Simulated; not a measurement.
Crystal: TiO2.

```
Ti O
1.0
     4.59984    0.00000    0.00000
     0.00000    4.59984    0.00000
     0.00000    0.00000    2.95921
Ti O
2 4
Cartesian
  0.0000 0.0000 1.4796
  2.2999 2.2999 0.0000
  1.3998 1.3998 1.4796
  0.9001 3.6997 0.0000
  3.6997 0.9001 0.0000
  3.2000 3.2000 1.4796
```

The cell is a database's computed one.

Base run:

```yaml
Program: an electronic-structure code
Functional: LDA
Potentials_or_basis: all-electron LAPW, scalar-relativistic
Cutoff: 379 eV
Density_cutoff: 1514 eV
Basis_error_allowed: 0.002 eV/atom
k_mesh: 6 × 6 × 9
Occupations: fermi-dirac, width 0.05 eV
Spin: no spin polarisation
```

Its results: band gap on the k mesh 1.78 eV, direct; pressure -8.8 GPa; largest force 0.127 eV/Å.

Question: The run is repeated on the same cell with these changes: functional from LDA to r2SCAN. What comes out?

Answer: Band gap on the k mesh 2.19 eV, direct; pressure -1.1 GPa; largest force 0.061 eV/Å.

r2SCAN gives the wider gap, since meta-GGAs in the generalised Kohn-Sham scheme recover part of the derivative discontinuity.

Not every run made on this cell is shown here.

Wall time of the runs with 6 atoms in the input: LDA band structure, 8.5 s; r2SCAN band structure, 9.7 s. They ran on 4 threads of AMD EPYC 9R45 (Zen 5). Each time covers all that its run computed. The hosts were shared with other jobs. The program was a development build.
